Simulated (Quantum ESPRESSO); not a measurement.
Crystal: TaC.

```
Ta C
1.0
     0.00000    2.22300    2.22300
     2.22300    0.00000    2.22300
     2.22300    2.22300    0.00000
Ta C
1 1
Direct
  0.00000 0.00000 0.00000
  0.50000 0.50000 0.50000
```

Base run:

```yaml
Program: Quantum ESPRESSO 7.5
Functional: LDA
Potentials_or_basis: SSSP 1.3 efficiency PBE
Cutoff: 748 eV
Density_cutoff: 5987 eV
k_mesh: 10 × 10 × 10
Occupations: fermi-dirac, width 0.05 eV
Spin: no spin polarisation
Hubbard_terms: Ta d U = 8 eV
```

Its results: band gap on the k mesh none (metal or under the smearing width); pressure 1.2 GPa.

Problem. After a change of settings the same cell gave: band gap on the k mesh none (metal or under the smearing width); pressure -3.0 GPa. Which change was it?
A. hubbard terms from Ta d U = 8 eV to Ta d U = 1 eV
B. hubbard terms from Ta d U = 8 eV to Ta d U = 4 eV
C. hubbard terms from Ta d U = 8 eV to none

Solution. B.

Caveats: the potentials were made for another functional, which shifts forces and pressure; U without spin polarisation on a metal has little footing; the U is typed as a test and isn't derived for this compound.

Wall time of the runs with 2 atoms in the input: LDA single point, 18 s; LDA+U single point (7 runs), 20 to 26 s each. They ran on one thread of Arm Neoverse V1. Launch command of the longest: `OMP_NUM_THREADS=1 pw.x -in pw.in > pw.out`. This isn't a like-for-like benchmark. The hosts were shared with other jobs.
